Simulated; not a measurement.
Eu on a Zn site in ZnSe: two starts of the same cell (charge +1)

Computed with a plane-wave PAW code (scalar-relativistic, PAW set soft_2): PBE+U (Eu 6 eV), collinear spin, 420 eV cutoff, k-mesh 2×2×2 shifted by half a step.

The host crystal:

```
Zn Se
1.0
     0.00000    2.86588    2.86588
     2.86588    0.00000    2.86588
     2.86588    2.86588    0.00000
Zn Se
1 1
Direct
  0.00000 0.00000 0.00000
  0.75000 0.75000 0.75000
```

The dopant sits at (0.000, 0.000, 0.000) in fractions of that cell, in a supercell of 32 atoms (matrix rows [[1,-3,1],[1,1,-3],[1,1,1]]). Both runs start Eu with the same moment, and its neighbours at different places; then the atoms relax.

```
                            start  starting moment on Eu (μB)  final moment along the start's (μB)  moment of the cell (μB)  4f electrons (Löwdin, with covalent weight)  nearest neighbours (Å)  gap on the mesh (eV)  carrier in a band of the host
 first (2.85 Å to the neighbours)                           6                                 6.87                     8.00                                          7.0            4 Se at 2.88                  0.00                            yes
second (2.98 Å to the neighbours)                           6                                 6.87                     8.00                                          7.0            4 Se at 2.88                  0.00                            yes
```

Q: Which start ends lower?

A: Neither: both end within 0.01 eV.

Caveats: a carrier lies in a band of the host or at its edge, so the energy may hold band filling; bands were filled unevenly over the k points at some point of the run; open f or d shells may hold a state above the lowest; the supercell is small; the atoms kept the symmetry of the start, so a distorted state could lie lower.

Timing: 7 of the runs behind this needed 1.2 s to 2.2 min of wall time each (median 10 s), on 8 threads of Arm Neoverse V1. Of these: PBE cell relaxation (2 atoms), 2.3 s; PBE phonon run, 9.3 s; PBE single point (32 atoms), 10 s; PBE+U relaxation (3 runs, 32 atoms), 1.8 to 2.2 min each. Launch command: `dft run input.yaml --threads 8 --pin off --max-ram 16384MiB --backend cpu --events-out ev --progress --plain --runs-dir out`. The times give a sense of scale, and aren't a controlled comparison. The machines were shared, and the program was a development build.
